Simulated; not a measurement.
# AlGaAs2: the cost of one run

Method: DFT LDA, scalar-relativistic, plane waves, PAW.

## 1. The starting structure

It takes space group R3m (No. 160, trigonal). Conventional cell: a = 3.972 Å, b = 3.972 Å, c = 19.456 Å, α = 90.00°, β = 90.00°, γ = 120.00°. Al (site symmetry 3m) is surrounded by 4 As at 2.43 to 2.44 Å. Around Ga (site symmetry 3m) lie 4 As at 2.43 Å. As (site symmetry 3m) has 3 Ga at 2.43 Å and 1 Al at 2.44 Å as nearest neighbours. As (site symmetry 3m) has 1 Ga at 2.43 Å and 3 Al at 2.43 Å as nearest neighbours.

As a file:

```
Al Ga As
1.0
     1.98596    1.14660    6.48546
    -1.98596    1.14660    6.48546
     0.00000   -2.29319    6.48546
Al Ga As
1 1 2
Direct
  0.99973 0.99973 0.99973
  0.50018 0.50018 0.50018
  0.12507 0.12507 0.12507
  0.62502 0.62502 0.62502
```

It goes back to an entry of the Materials Project, which need not be the stable form.

It is the result of an earlier relaxation at this level (volume 22.15 Å³/atom; gap on the mesh: 0.86 eV).

## 2. The scan

The energy is mapped over two homogeneous strains; x, y and z are the crystal's own axes (z along the conventional c), which in the input's Cartesian frame point along (-0.50, 0.87, 0.00), (0.87, 0.50, 0.00), (0.00, 0.00, -1.00).

- engineering shear strain xy: 7 values from −8.0 to 8.0 %
- equal normal strain along x and y: 7 values from −4.00 to 4.00 %

Nothing else is relaxed (fractional coordinates fixed). Energies count from the relaxed crystal. Points are written as (first, second).

## 3. The run at (0.0 %, −4.00 %)

input.yaml reads:

```yaml
crystal:
  lattice:
    - [1.9065259901, 1.1007332936, 6.4854579045]
    - [-1.9065259901, 1.1007332936, 6.4854579045]
    - [0.0, -2.2014665872, 6.4854579045]
  atoms:
    - { symbol: Al, position: [0.9997302793, 0.9997302793, 0.9997302793] }
    - { symbol: Ga, position: [0.5001818167, 0.5001818167, 0.5001818167] }
    - { symbol: As, position: [0.125065626, 0.125065626, 0.125065626] }
    - { symbol: As, position: [0.625023278, 0.625023278, 0.625023278] }
basis:
  ecutwfc: 420
kpoints:
  mp_grid: { grid: [9, 9, 9] }
hamiltonian:
  xc: lda
scf:
  occupations: { method: gaussian, width: 0.05 }
output:
  forces: true
  stress: true
  eigenvalues: true
```

Started as:

```bash
$ dft run input.yaml --threads 1 --pin off --max-ram 2048MiB --backend cpu --events-out ev --progress --plain --runs-dir out
```

**Question.** How long does this run take on 1 thread of Intel Xeon 6975P-C (Granite Rapids), shared host, and how much memory does it need?

About 9 s, with a peak of 0.47 GiB.
